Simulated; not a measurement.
# LaBi (Fm-3m): further runs, part 2 of 2

The steps go on from the part before.

**3. Relaxation of cell and atoms, PBE, target pressure 30 GPa, at which the enthalpy is minimised**

input.yaml

```yaml
crystal:
  lattice:
    - [0.0, 3.2825, 3.2825]
    - [3.2825, 0.0, 3.2825]
    - [3.2825, 3.2825, 0.0]
  atoms:
    - { symbol: Bi, position: [0.5, 0.5, 0.5] }
    - { symbol: La, position: [0.0, 0.0, 0.0] }
kpoints:
  mp_grid: { grid: [7, 7, 7] }
scf:
  occupations: { method: fermi_dirac, width: 0.05 }
hamiltonian:
  xc: pbe
  pseudopotentials: { kind: all_electron, lapw: { basis_error: 0.001 } }
output:
  forces: true
  stress: true
relax:
  f_tol: 0.005
  max_steps: 60
  cell: { p_target: 30.0 }
```

Potentials or basis: all-electron LAPW, scalar-relativistic.

Started as:

```sh
$ dft run input.yaml --threads 2 --pin off --max-ram 6144MiB --backend cpu --events-out ev --progress --plain --runs-dir out
```

Output:

```text
Warning: RAYON_NUM_THREADS=2 ignored (pool sized by the plan → 2); use --threads N
The last accepted step is kept in <dir> (removed where the run ends without a failure and the disk answers)
LAPW: plane waves up to 6.790 Å⁻¹, error target 1.0e-3 eV per atom; small_component_spin mean_spin; La in spheres of 1.530 Å, 29 of its electrons in bands, Dirac shells []; Bi in spheres of 1.654 Å, 37 of its electrons in bands, Dirac shells [] (how accurate: hamiltonian.pseudopotentials.lapw.basis_error, Limitations)
Engine: dft, aarch64-unknown-linux-gnu
Pseudopotentials: kind: all_electron
Pseudopotential: Bi, LAPW, valence charge 37, lapw/all_electron/scalar/gaussian/Bi, Koelling and Harmon's equation, gaussian nucleus
Pseudopotential: La, LAPW, valence charge 29, lapw/all_electron/scalar/gaussian/La, Koelling and Harmon's equation, gaussian nucleus
Functional definition: PBE
  parameter kappa = 0.804
  parameter beta = 0.06672455060314922
  exchange = pbe_x(kappa = kappa, mu = beta*pi^2/3)
  correlation = pbe_c(beta = beta)
Crystal: 2 atoms, lattice volume = 70.737 Å³
Basis set: ecut = 175.65113734787818 eV, 339 PW (Γ), exchange–correlation at level 2
Bands: 40, of which v1, the nominal top of the filled ones, is band 33 counted from 1 (32 counted from 0)
Symmetry: 48 space group operations
Space group: Fm-3m (ITA 225), of the structure as read, at distance tolerance 4.1e-5 Å
k-points: 20 of 343
Non-local potential: Bi, projectors of the file, none
Non-local potential: La, projectors of the file, none
Initial density: superposition of atomic densities (chi_scale 0.1, normalization cell, long waves kept (reshape's long-wave potential 0.00 eV rms))
Initial wavefunctions: plane waves of lowest kinetic energy (no species holds an atomic orbital)
Functional: x = pbe(κ = 0.804, μ = 0.2195149727645171), c = pbe(β = 0.06672455060314922)
iter 1 solved again at ethr=3.49e-4 eV; its pass at ethr=1.00e-1 eV (dr2=2.30e-1 eV) is discarded
SCF iter   1: F=—  HF=-816816.307400 eV  |F-HF|=—  |Δ(HF+E_count)|=         —  Δρ=1.30e-2  dr2=2.30e-1  ethr=3.49e-4  ⟨swp⟩=2.0  Hψ=4907  notcnv=0
preconditioner: auto → none  [insulator: Δε(μ)=0.338 eV  Ē_g=16.135 eV  σ=0.050 eV  W_gap=0.83  n_scr=14 (ndim 8)  ℏωp=21.6 eV  f_vac=0.011  D(μ)=0.30/eV (n_scr^D=0)  ε∞_Penn≈2.8]
SCF iter   2: F=—  HF=-816816.283480 eV  |F-HF|=—  |Δ(HF+E_count)|=   2.39e-2  Δρ=5.40e-3  dr2=3.18e-2  ethr=3.49e-4  ⟨swp⟩=2.0  Hψ=2430  notcnv=0
iter 3 solved again at ethr=4.24e-6 eV; its pass at ethr=4.81e-5 eV (dr2=2.80e-3 eV) is discarded
SCF iter   3: F=—  HF=-816816.289283 eV  |F-HF|=—  |Δ(HF+E_count)|=   5.80e-3  Δρ=1.35e-3  dr2=2.80e-3  ethr=4.24e-6  ⟨swp⟩=2.0  Hψ=4111  notcnv=0
SCF iter   4: F=—  HF=-816816.289407 eV  |F-HF|=—  |Δ(HF+E_count)|=         —  Δρ=3.45e-4  dr2=1.45e-4  ethr=4.24e-6  ⟨swp⟩=2.0  Hψ=2424  notcnv=0
the basis was enlarged: its passes take 106.7 KiB over the memory plan, 2 of 2 planned eigensolver slots
SCF iter   5: F=—  HF=-816816.289305 eV  |F-HF|=—  |Δ(HF+E_count)|=   1.02e-4  Δρ=7.68e-5  dr2=3.33e-6  ethr=2.20e-7  ⟨swp⟩=3.0  Hψ=2481  notcnv=0
SCF iter   6: F=—  HF=-816816.289314 eV  |F-HF|=—  |Δ(HF+E_count)|=   9.18e-6  Δρ=1.71e-5  dr2=1.10e-7  ethr=5.05e-9  ⟨swp⟩=3.0  Hψ=2545  notcnv=0
SCF iter   7: F=-816816.289315 eV  HF=-816816.289315 eV  |F-HF|=2.96e-8  |Δ(HF+E_count)|=   4.51e-7  Δρ=5.56e-6  dr2=1.74e-8  ethr=1.67e-10  ⟨swp⟩=3.0  Hψ=2566  notcnv=0
SCF 1 converged in 7 iterations: F = -816816.289315 eV  dr2 = 1.74e-8
relax step   1: F+E_penalty+E_count = -816816.28931480 eV  Δ(F+E_penalty+E_count) = +0.000e0 eV  max|allowed force component| = 3.698e-31 eV/Å  Δτ_max = 0.0000 Å  P = +2.293 GPa  Ω = 70.737 Å³  (7 SCF iters, accepted)
Crystal: 2 atoms, lattice volume = 60.888 Å³
Basis set: ecut = 194.11613100309265 eV, 339 PW (Γ), exchange–correlation at level 2
Initial density: handed on by an earlier stage of this run
Initial wavefunctions: those handed on with the density
iter 1 solved again at ethr=6.25e-5 eV; its pass at ethr=1.00e-1 eV (dr2=4.13e-2 eV) is discarded
SCF iter   1: F=—  HF=-816815.851191 eV  |F-HF|=—  |Δ(HF+E_count)|=         —  Δρ=5.13e-3  dr2=4.12e-2  ethr=6.25e-5  ⟨swp⟩=3.0  Hψ=4036  notcnv=0
preconditioner: auto → none  [insulator: Δε(μ)=0.429 eV  Ē_g=16.426 eV  σ=0.050 eV  W_gap=0.59  n_scr=14 (ndim 8)  ℏωp=23.3 eV  f_vac=0.027  D(μ)=0.72/eV (n_scr^D=0)  ε∞_Penn≈3.0]
iter 2 solved again at ethr=1.53e-6 eV; its pass at ethr=6.24e-5 eV (dr2=1.01e-3 eV) is discarded
[... 12 lines left out ...]
iter 2 solved again at ethr=2.67e-7 eV; its pass at ethr=6.34e-5 eV (dr2=1.76e-4 eV) is discarded
[... 19 lines left out ...]
SCF 4 converged in 7 iterations: F = -816814.912701 eV  dr2 = 1.76e-8
relax step   4: F+E_penalty+E_count = -816814.91270123 eV  Δ(F+E_penalty+E_count) = -3.595e-1 eV  max|allowed force component| = 4.996e-30 eV/Å  Δτ_max = 0.0000 Å  P = +29.271 GPa  Ω = 53.799 Å³  (7 SCF iters, accepted)
Crystal: 2 atoms, lattice volume = 53.555 Å³
Basis set: ecut = 211.45226150993938 eV, 339 PW (Γ), exchange–correlation at level 2
iter 1 solved again at ethr=1.47e-7 eV; its pass at ethr=1.00e-1 eV (dr2=9.68e-5 eV) is discarded
SCF iter   1: F=—  HF=-816814.867575 eV  |F-HF|=—  |Δ(HF+E_count)|=         —  Δρ=1.61e-4  dr2=3.19e-5  ethr=1.47e-7  ⟨swp⟩=4.0  Hψ=4029  notcnv=0
preconditioner: auto → Kerker (q_TF=auto, 2.825 Å⁻¹)  [metal: Δε(μ)=0.111 eV  Ē_g=17.091 eV  σ=0.050 eV  W_gap=0.46  n_scr=14 (ndim 8)  ℏωp=24.9 eV  f_vac=0.003  D(μ)=0.52/eV (n_scr^D=0)]
SCF iter   2: F=—  HF=-816814.867566 eV  |F-HF|=—  |Δ(HF+E_count)|=   9.25e-6  Δρ=9.65e-5  dr2=1.21e-5  ethr=4.84e-8  ⟨swp⟩=2.0  Hψ=2365  notcnv=0
SCF iter   3: F=—  HF=-816814.867563 eV  |F-HF|=—  |Δ(HF+E_count)|=   2.48e-6  Δρ=5.48e-5  dr2=4.18e-6  ethr=1.83e-8  ⟨swp⟩=2.0  Hψ=2365  notcnv=0
iter 4 solved again at ethr=3.31e-10 eV; its pass at ethr=6.34e-9 eV (dr2=2.18e-7 eV) is discarded
SCF iter   4: F=—  HF=-816814.867562 eV  |F-HF|=—  |Δ(HF+E_count)|=   6.31e-7  Δρ=1.39e-5  dr2=2.18e-7  ethr=3.31e-10  ⟨swp⟩=2.0  Hψ=3990  notcnv=0
SCF iter   5: F=-816814.867562 eV  HF=-816814.867562 eV  |F-HF|=7.45e-9  |Δ(HF+E_count)|=   1.86e-7  Δρ=4.98e-6  dr2=1.06e-8  ethr=3.30e-10  ⟨swp⟩=2.0  Hψ=2365  notcnv=0
SCF 5 converged in 5 iterations: F = -816814.867562 eV  dr2 = 1.06e-8
relax step   5: F+E_penalty+E_count = -816814.86756220 eV  Δ(F+E_penalty+E_count) = +4.514e-2 eV  max|allowed force component| = 1.643e-31 eV/Å  Δτ_max = 0.0000 Å  P = +29.975 GPa  Ω = 53.555 Å³  (5 SCF iters, accepted)
iter 1 solved again at ethr=3.41e-12 eV; its pass at ethr=1.00e-1 eV (dr2=2.25e-9 eV) is discarded
SCF iter   1: F=—  HF=-816814.867563 eV  |F-HF|=—  |Δ(HF+E_count)|=         —  Δρ=1.89e-6  dr2=1.53e-9  ethr=8.93e-12 (applied; sched 3.41e-12)  ⟨swp⟩=7.2  Hψ=5551  notcnv=0  reapply=7
preconditioner: auto → Kerker (q_TF=auto, 2.825 Å⁻¹)  [metal: Δε(μ)=0.111 eV  Ē_g=17.097 eV  σ=0.050 eV  W_gap=0.46  n_scr=14 (ndim 8)  ℏωp=24.9 eV  f_vac=0.003  D(μ)=0.52/eV (n_scr^D=0)]
SCF iter   2: F=-816814.867564 eV  HF=-816814.867564 eV  |F-HF|=2.56e-9  |Δ(HF+E_count)|=   7.45e-7  Δρ=1.25e-6  dr2=6.98e-10  ethr=6.65e-12 (applied; sched 2.32e-12)  ⟨swp⟩=3.0  Hψ=2480  notcnv=0
SCF 6 converged in 2 iterations: F = -816814.867564 eV  dr2 = 6.98e-10
relax step   6: F+E_penalty+E_count = -816814.86756418 eV  Δ(F+E_penalty+E_count) = -1.976e-6 eV  max|allowed force component| = 4.306e-31 eV/Å  Δτ_max = 0.0000 Å  P = +29.975 GPa  Ω = 53.555 Å³  stress off target by 2.53e-2 GPa  SCF on the basis re-selected at this cell (its energy is not comparable with the rows above)  (2 SCF iters)
basis re-selected at this cell: Δ(F+E_penalty+E_count) = -1.976e-6 eV, ΔP = -0.000 GPa vs the last step (what re-selecting the basis moved, after the strain that the cell walked since its last selection, with what the two solves' SCF thresholds leave and, on support functions, any second-order correction that the steps lacked; it is no measure of the basis error at this ecutwfc). This SCF's stress stands 2.53e-2 GPa from its target on what of the cell is left free (relax.cell.stress_tol is 5.00e-2 GPa) and its largest allowed force component is 4.31e-31 eV/Å (relax.f_tol is 5.00e-3 eV/Å): within both
SCF converged after 2 iterations
Free energy (F): -816814.867564 eV
Harris-Foulkes:  -816814.867564 eV  (|F-HF|=2.56e-9)
Internal energy: -816814.863524 eV  (E = F + TS)
E sigma→0 (E₀):  -816814.865544 eV
Entropy (-TS):   -0.004040 eV (-2.020 meV/atom)
Fermi energy:    18.944159 eV
--- Per-component energies (eV) ---
  E_band       = -4701.810072
  E_kinetic    = 924892.311487
  E_xc         = -16363.180076
  E_electrostatic = -1725343.994935  (all electrons and nuclei)
  E_smearing   = -0.004040  (= −TS)
  E_closure    = 0.000000  (closes the sum)
  E_atoms      = -816805.463323  (free atoms, spherical and without spin; not in F)
  Σ components = -816814.867564   (vs F -816814.867564, Δ=0.00e0)
  Basis errors (estimates in eV, not in F): energy 6.0e-4 per atom: plane waves 5.7e-4 (3.2e-4 summed), levels above the bands 2.0e-27, relativity 1.8e-8, radial functions 2.4e-5, core shells 6.3e-8; eigenvalues (radial functions only) 6.9e-7; not estimated: angular momenta, meshes, grids; target (lapw.basis_error) 1.0e-3; muffin-tin radii La 1.394 Å, Bi 1.508 Å
--- Forces (eV/Å), atoms counted from 1 ---
  atom   1  Bi    -0.00000000    -0.00000000     0.00000000
  atom   2  La    -0.00000000     0.00000000     0.00000000
  max |Σ_I F_I| component: 1.24e-30 eV/Å
--- Stress (GPa, compression-positive) ---
       29.974695      -0.000000      -0.000000
       -0.000000      29.974695       0.000000
       -0.000000       0.000000      29.974695
  P = ⅓ Tr σ = 29.9747 GPa (299.747 kbar)
--- Relaxed structure (5 steps of the walk, 5 accepted, 1 SCFs on fresh bases) ---
  F+E_penalty+E_count = -816814.86756418 eV   max|allowed force component| = 4.306e-31 eV/Å   (the final SCF, on the basis selected at the relaxed cell)
  cell:  # Å, volume = 53.5553 Å³
    - [-1.343904373676212e-33, 2.991741395903675, 2.991741395903675]
    - [2.991741395903675, 2.8888370970877574e-33, 2.991741395903675]
    - [2.991741395903675, 2.991741395903675, -7.225078312269918e-34]
  atoms:
    - { symbol: Bi, position: [0.5, 0.5, 0.5] }
    - { symbol: La, position: [-4.889388028391115e-36, 5.500561531943871e-36, 1.527933758874055e-35] }
```

Wall time 16 s (2 threads of Arm Neoverse V2, shared host); peak memory 0.23 GiB.

What came out:

```
Free energy                                            : -816814.8676 eV
Relaxed volume                                         : 26.78 Å³/atom
Relaxed cell                                           : a = 4.231 Å, b = 4.231 Å, c = 4.231 Å, α = 60.00°, β = 60.00°, γ = 60.00°
Space group after relaxing (to 0.05 Å)                 : Fm-3m (No. 225)
Energy change on relaxing (the enthalpy is what falls) : +710.9 meV/atom
Ionic steps                                            : 6
Pressure after relaxing                                : 30.0 GPa
```

The path:
```tsv
step	energy change (eV)	largest force (eV/Å)	volume (Å³)
1	0.0000	0.0000	70.74
2	0.4550	0.0000	60.89
3	1.7361	0.0000	52.00
4	1.3766	0.0000	53.80
5	1.4218	0.0000	53.56
6	1.4218	0.0000	53.56
```

Final structure:
```xyz
2
Lattice="0.0000 2.9917 2.9917 2.9917 0.0000 2.9917 2.9917 2.9917 0.0000" Properties=species:S:1:pos:R:3 pbc="T T T"
Bi    2.9917    2.9917    2.9917
La    0.0000    0.0000    0.0000
```

Caveat: the volume moved by over 15 %; spin-orbit coupling is left out, which moves the levels of the heavy elements.
